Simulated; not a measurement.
Level of theory: DFT PBE, scalar-relativistic, plane waves, PAW. Settings: cutoff 420 eV, Γ-centred meshes no coarser than 0.19 Å⁻¹ for metals and 0.3 Å⁻¹ for insulators (2π included), Gaussian smearing.

These are static lattice energies at zero pressure. Larger cells and other orderings weren't all tried, so the list isn't exhaustive. For metals, differences of a few meV/atom aren't resolved. No run is spin-polarised.

5 distinct structures were compared, and only named types are asked about.

Question: Which is lower for Y3Ni, the Cu3Au (L1_2) or the BiF3 (D0_3) structure, and by how much?

Answer: The Cu3Au (L1_2) structure, by 76 meV/atom. It takes 25.3 Å³/atom against 25.3.

Question: Which is lower for Y3Ni, the ReO3 or the Li3N structure, and by how much?

Answer: The Li3N structure, by 121 meV/atom. It takes 29.4 Å³/atom against 37.3.

Question: Which is lower for Y3Ni, the BiF3 (D0_3) or the Li3N structure, and by how much?

Answer: The Li3N structure, by 105 meV/atom. It takes 29.4 Å³/atom against 25.3.

Time and hardware: 7 of the runs behind this (PBE cell relaxation) took 13 s to 7.2 min of wall time each (median 30 s), on 1 to 4 threads of various Arm Neoverse and Intel Xeon processors. The hosts were shared, so the times are rough. The program was a development build.
